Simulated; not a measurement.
## Is this Fe2B result the lowest state?

The cell (6 atoms) is Fe2B in the coordinates of a database entry, unrelaxed (space group I-42m). Forces or pressure are large there, so the entry is far from the computed equilibrium and may be faulty or of a sample under other conditions, or the chosen U doesn't suit it. Source: COD entry 1511152; the sample's temperature and pressure aren't taken into account, and it need not be the stable phase.

These are results of a development build ahead of 0.2.0, DFT, PBE+U, PAW, plane waves, scalar-relativistic, not measurements.

```yaml
crystal:
  lattice:
    - [-2.549, 2.549, 2.12]
    - [2.549, -2.549, 2.12]
    - [2.549, 2.549, -2.12]
  atoms:
    - { symbol: B, position: [0.0, 0.0, 0.0] }
    - { symbol: B, position: [0.5, 0.5, 0.0] }
    - { symbol: Fe, position: [0.3667, 0.3667, 0.3334] }
    - { symbol: Fe, position: [0.6333, 0.9667, 0.0] }
    - { symbol: Fe, position: [0.0333, 0.0333, 0.6666] }
    - { symbol: Fe, position: [0.9667, 0.6333, 0.0], spin: 4.0 }
magnetization:
  spin_polarized: true
hamiltonian:
  xc: pbe
  pseudopotentials: { kind: paw }
  hubbard: { sites: [{ species: Fe, l: d, u_eff: 5.3 }] }
basis:
  ecutwfc: 420
kpoints:
  mp_grid: { grid: [6, 6, 6] }
scf:
  occupations: { method: fermi_dirac, width: 0.05 }
  lower_state_search: "off"
output:
  forces: true
  stress: true
```

Launched as:
```sh
dft run input.yaml --threads 2 --pin off --max-ram 5120MiB --backend cpu --events-out ev --progress --plain --runs-dir out
```

Wall time and machine: 76 s on 2 threads of Arm Neoverse V2 (shared host), peak memory 0.56 GiB.

The end of the output:

```
SCF converged after 38 iterations
Magnetization: 8.2266 μB (39.1133 up, 30.8867 down)
Absolute magnetization: 9.1538 μB (∫|ρ↑−ρ↓|, with the PAW one-centre terms)
Spin contamination: 0.3530 ħ² per cell (⟨S²⟩ above its minimum at these occupations)
Per-site moments (μB) at R_I (Å): [(-0.1131, 0.6067), (-0.1541, 0.7218), (1.7218, 0.6067), (1.4979, 0.6067), (1.7218, 0.6067), (1.4979, 0.6067)]
Free energy (F): -18203.482669 eV
Harris-Foulkes:  -18203.482669 eV  (|F-HF|=1.04e-8)
Internal energy: -18203.466537 eV  (E = F + TS)
E sigma→0 (E₀):  -18203.474603 eV
Entropy (-TS):   -0.016132 eV (-2.689 meV/atom)
Fermi energy:    17.970682 eV
--- Forces (eV/Å), atoms counted from 1 ---
  atom   1  B      0.00026700    -0.00026700    -0.65841743
  atom   2  B      0.00026418    -0.00026418     0.37849957
  atom   3  Fe    10.71055857    10.71094667     6.60426426
  atom   4  Fe    10.52354542   -10.52354542    -6.46438447
  atom   5  Fe   -10.71094667   -10.71055857     6.60426426
  atom   6  Fe   -10.52374199    10.52374199    -6.46423383
--- Stress (GPa, compression-positive) ---
      122.931951       3.125990      -0.000585
        3.125990     122.931951       0.000585
       -0.000548       0.000548     176.946268
  P = ⅓ Tr σ = 140.9367 GPa (1409.367 kbar)
```

The mesh is too coarse to rank close states of a metal with certainty: differences of some tens of meV/atom may change, at times in sign.

A static U favours moments and orbital order; the result depends on U and need not be the measured state. The U is a test value, not one fitted to this metal, and a U on a metal's d shells tends to overstate moments.

Site moments are taken inside atomic spheres and don't add up to the total.

Eigenvalues of the Hubbard occupation matrices: Fe3 up 0.88 0.92 0.93 0.94 0.97, down 0.10 0.24 0.24 0.80 0.88; Fe4 up 0.87 0.89 0.91 0.94 0.96, down 0.10 0.16 0.68 0.74 0.82; Fe5 up 0.88 0.92 0.93 0.94 0.97, down 0.10 0.24 0.24 0.80 0.88; Fe6 up 0.87 0.89 0.91 0.94 0.96, down 0.10 0.16 0.68 0.74 0.82.

Has the SCF ended in the lowest solution? If not, by how much is it too high?

None of the other runs went lower. It is the lowest of 5 states reached by 14 converged runs, and the next lies 9.3 meV/atom higher (ferromagnetic, site moments Fe3 1.66, Fe4 1.66, Fe5 1.66, Fe6 1.66 μB, total 8.40 μB per cell, no gap on the k-mesh). That doesn't prove a ground state. The order of the states may change once the cell relaxes. Only collinear orders within this cell were tried; the true ground state may need a larger cell. Sign patterns typed on Fe3 Fe4 Fe5 Fe6: ++++, +-++, +---, +++-, 000+; other orders that fit weren't typed.
